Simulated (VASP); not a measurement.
Input of a VASP 6.6.1 run:

INCAR

```
  ALGO = Normal
  EDIFF = 1E-7
  ENCUT = 520
  ISIF = 2
  ISMEAR = -1
  ISPIN = 2
  LASPH = True
  LCHARG = False
  LDAU = True
  LDAUJ = 0 0 0
  LDAUL = 2 -1 -1
  LDAUPRINT = 1
  LDAUTYPE = 2
  LDAUU = 4 0 0
  LEFG = True
  LMAXMIX = 4
  LORBIT = 11
  LREAL = False
  LWAVE = False
  MAGMOM = 5 5 0 0 0 0 0 0 0 0
  NELM = 150
  PREC = Accurate
  SIGMA = 0.02
```

KPOINTS

```
k-points
0
Gamma
  5 5 5
```

Contents of POSCAR:

```
FeBiO3
1.0
    2.7938000000      1.6130011821      4.6223333333
   -2.7938000000      1.6130011821      4.6223333333
    0.0000000000     -3.2260023641      4.6223333333
Fe Bi O
2 2 6
Direct
    0.2212000000      0.2212000000      0.2212000000
    0.7212000000      0.7212000000      0.7212000000
    0.0000000000      0.0000000000      0.0000000000
    0.5000000000      0.5000000000      0.5000000000
    0.3973000000      0.5233000000      0.9423000000
    0.9423000000      0.3973000000      0.5233000000
    0.5233000000      0.9423000000      0.3973000000
    0.4423000000      0.0233000000      0.8973000000
    0.0233000000      0.8973000000      0.4423000000
    0.8973000000      0.4423000000      0.0233000000
```

Potentials or basis: VASP PAW LDA potentials, release 64 (Fe, Bi_d, O).

Command:

```bash
$ cat potpaw_LDA.64/Fe/POTCAR potpaw_LDA.64/Bi_d/POTCAR potpaw_LDA.64/O/POTCAR > POTCAR
$ mpirun -np 1 vasp_std > vasp.out
```

(1) Estimate the pressure.

(2) Estimate the largest force.

(3) Estimate the net moment.

Results:

(1) -6.6 GPa.

(2) 0.434 eV/Å.

(3) 10.00 μB per cell.

Caveat: only a ferromagnetic start was run, and an antiferromagnetic order may lie lower in energy.

Cost: the VASP run behind this (10 atoms in its input) took 3.9 min (wall time) on one MPI rank of Intel Xeon Platinum 8559C (Emerald Rapids). The host was shared with other jobs, which can slow a run.
